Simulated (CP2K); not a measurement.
Wanted: the native input for a CP2K 2026.2 run.

* Task: band structure
* Functional: LDA
* Potentials or basis: GTH_POTENTIALS Pd GTH-PADE-q18, Ti GTH-PADE-q12; TZVP-MOLOPT-PBE-GTH basis
* Density cutoff: 6803 eV
* k mesh: 11 × 11 × 11
* Occupations: fermi-dirac, width 0.0259 eV
* Spin: no spin polarisation
* SCF solver: diagonalisation with k points
* Quickstep method: GPW
* EPS_DEFAULT: 1.0E-9
* EPS_SCF: 1.0E-6
* MAX_SCF: 100
* SCF_GUESS: ATOMIC
* k points reduced by the point group: yes
* Mesh centred on Gamma: yes
* CHOLESKY: OFF
* EPS_EIGVAL: 1.0E-7
* MIXING METHOD: BROYDEN_MIXING
* MIXING ALPHA: 0.4
* NBUFFER: 8
* NGRIDS: 5
* Basis sets: Pd TZVP-MOLOPT-PBE-GTH-q18, Ti TZVP-MOLOPT-PBE-GTH-q12
* Potentials: Pd GTH-PADE-q18 of GTH_POTENTIALS, Ti GTH-PADE-q12 of GTH_POTENTIALS
* ADDED_MOS: [21]
* Points a segment of the path (NPOINTS): 6
* Bands added on the path: 4
* REL_CUTOFF (Ry): 60 Ry
* MIXING BETA (1/bohr): 1.5 1/bohr
* CUTOFF of the grids: 500 Ry

Crystal: TiPd2.

```
CELL_PARAMETERS angstrom
4.96173 0.00000 0.00000
2.80032 4.09596 0.00000
-3.88103 -2.04798 2.31563
ATOMIC_POSITIONS crystal
Pd 0.34314 0.34314 0.00000
Pd 0.65687 0.65687 0.00000
Ti 0.00000 0.00000 0.00000
```

The cell comes from a database or a generator and needn't be the stable form of this composition.

These files were run (other wordings do the same):

tipd2_bands.inp

```
&GLOBAL
  PROJECT tipd2_bands
  RUN_TYPE ENERGY_FORCE
  PRINT_LEVEL LOW
&END GLOBAL
&FORCE_EVAL
  METHOD QS
  STRESS_TENSOR ANALYTICAL
  &DFT
    BASIS_SET_FILE_NAME BASIS_MOLOPT_UZH
    POTENTIAL_FILE_NAME GTH_POTENTIALS
    &MGRID
      CUTOFF 500
      REL_CUTOFF 60
      NGRIDS 5
    &END MGRID
    &QS
      METHOD GPW
      EPS_DEFAULT 1.0E-9
    &END QS
    &KPOINTS
      SCHEME MONKHORST-PACK 11 11 11
      GAMMA_CENTERED T
      SYMMETRY T
      SYMMETRY_BACKEND SPGLIB
    &END KPOINTS
    &SCF
      SCF_GUESS ATOMIC
      EPS_SCF 1.0E-6
      MAX_SCF 100
      ADDED_MOS 21
      CHOLESKY OFF
      EPS_EIGVAL 1.0E-7
      &DIAGONALIZATION ON
        ALGORITHM STANDARD
      &END DIAGONALIZATION
      &MIXING ON
        METHOD BROYDEN_MIXING
        ALPHA 0.4
        BETA 1.5
        NBUFFER 8
      &END MIXING
      &SMEAR ON
        METHOD FERMI_DIRAC
        ELECTRONIC_TEMPERATURE [K] 300.557
      &END SMEAR
    &END SCF
    &XC
      &XC_FUNCTIONAL
        &LDA_X
        &END LDA_X
        &LDA_C_PW
        &END LDA_C_PW
      &END XC_FUNCTIONAL
    &END XC
    &PRINT
      &KPOINTS ON
      &END KPOINTS
      &MULLIKEN ON
      &END MULLIKEN
      &MO ON
        ENERGIES T
        OCCUPATION_NUMBERS T
        &EACH
          QS_SCF 0
        &END EACH
        ADD_LAST NUMERIC
      &END MO
      &BAND_STRUCTURE
        FILE_NAME bands.bs
        ADDED_MOS 4
        &KPOINT_SET
          UNITS B_VECTOR
          NPOINTS 6
          SPECIAL_POINT GAMMA 0.00000000 0.00000000 0.00000000
          SPECIAL_POINT X 0.00000000 0.00000000 0.50000000
          SPECIAL_POINT Y -0.06961441 0.06961441 0.50000000
          SPECIAL_POINT S -0.28480721 0.28480721 0.28480721
          SPECIAL_POINT GAMMA 0.00000000 0.00000000 0.00000000
          SPECIAL_POINT Z 0.50000000 0.50000000 -0.50000000
          SPECIAL_POINT S1 0.28480721 0.71519279 -0.28480721
          SPECIAL_POINT N 0.00000000 0.50000000 0.00000000
          SPECIAL_POINT P 0.25000000 0.25000000 0.25000000
          SPECIAL_POINT Y1 0.50000000 0.50000000 -0.06961441
          SPECIAL_POINT Z 0.50000000 0.50000000 -0.50000000
        &END KPOINT_SET
        &KPOINT_SET
          UNITS B_VECTOR
          NPOINTS 6
          SPECIAL_POINT X 0.00000000 0.00000000 0.50000000
          SPECIAL_POINT P 0.25000000 0.25000000 0.25000000
        &END KPOINT_SET
      &END BAND_STRUCTURE
    &END PRINT
  &END DFT
  &SUBSYS
    &CELL
      A 4.9617268449 0.0000000000 0.0000000000
      B 2.8003243379 4.0959634869 0.0000000000
      C -3.8810255914 -2.0479817434 2.3156304586
      PERIODIC XYZ
    &END CELL
    &COORD
      SCALED
      Pd  0.3431350000 0.3431350000 0.0000000000
      Pd  0.6568650000 0.6568650000 0.0000000000
      Ti  0.0000000000 0.0000000000 0.0000000000
    &END COORD
    &KIND Pd
      BASIS_SET TZVP-MOLOPT-PBE-GTH-q18
      POTENTIAL GTH-PADE-q18
    &END KIND
    &KIND Ti
      BASIS_SET TZVP-MOLOPT-PBE-GTH-q12
      POTENTIAL GTH-PADE-q12
    &END KIND
    &PRINT
      &ATOMIC_COORDINATES ON
      &END ATOMIC_COORDINATES
      &CELL ON
      &END CELL
    &END PRINT
  &END SUBSYS
  &PRINT
    &FORCES ON
    &END FORCES
    &STRESS_TENSOR ON
    &END STRESS_TENSOR
  &END PRINT
&END FORCE_EVAL
```

Potentials or basis: GTH_POTENTIALS Pd GTH-PADE-q18, Ti GTH-PADE-q12; TZVP-MOLOPT-PBE-GTH basis.

Run with:

```sh
$ OMP_NUM_THREADS=1 cp2k.psmp -i tipd2_bands.inp -o tipd2_bands.out
```

It gave:

```json
{
 "Pressure": "-16.2 GPa",
 "Largest force": "0.139 eV/Å",
 "Band gap on the k mesh": "none (metal or under the smearing width)",
 "Mulliken charges": "Pd +0.04; Ti -0.09 e"
}
```

Caveat: Mulliken charges move with the basis; so large a pressure means that the cell lies far from this level's equilibrium, or that cutoff or potentials fall short; the basis of atomic orbitals isn't converged, which shifts pressures, moduli and gaps.

It took 4.8 min on 1 thread of Arm Neoverse V2 (shared host), peak memory 0.67 GiB.
